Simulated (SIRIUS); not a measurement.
TiSi:

```xyz
2
Lattice="3.7989 0.0000 0.0000 0.0000 1.8067 2.1395 0.0000 -1.8067 2.1395" Properties=species:S:1:pos:R:3 pbc="T T T"
Ti    0.0000    0.0000    0.1919
Si    1.8995    0.0000    2.3819
```

The cell comes from a database or a generator and needn't be the stable form of this composition.

```yaml
Program: SIRIUS 7.12.0
Task: single point
Functional: PBEsol
Potentials_or_basis: all-electron FP-LAPW
Cutoff: 183 eV
Basis: apw+lo standard
k_mesh: 7 × 10 × 10
Occupations: fermi-dirac, width 0.05 eV
Spin: no spin polarisation
```

On this cell: largest force 0.042 eV/Å; band gap on the k mesh none (metal or under the smearing width).

The same run follows on a disturbed copy (atoms moved at random):

```
CELL_PARAMETERS angstrom
3.79895 0.00000 0.00000
0.00000 1.80670 2.13948
0.00000 -1.80670 2.13948
ATOMIC_POSITIONS crystal
Ti 0.00184 0.04529 0.05944
Si 0.50296 0.55585 0.56563
```

Problem. What does the disturbed cell give?

Solution. The energy (extrapolated to zero smearing) moves by -0.1 meV/atom; largest force 0.067 eV/Å; band gap on the k mesh none (metal or under the smearing width).

Forces in eV/Å, atoms in the order of the input:
```
Ti   0.035  0.049  0.029
Si  -0.035 -0.049 -0.029
```

Timing: of two timed runs behind this (PBEsol single point; inputs of 2 atoms), the shorter took 72 s of wall time and the longer 2.9 min, on one thread of Arm Neoverse V1. The hosts were shared, so the times are rough.
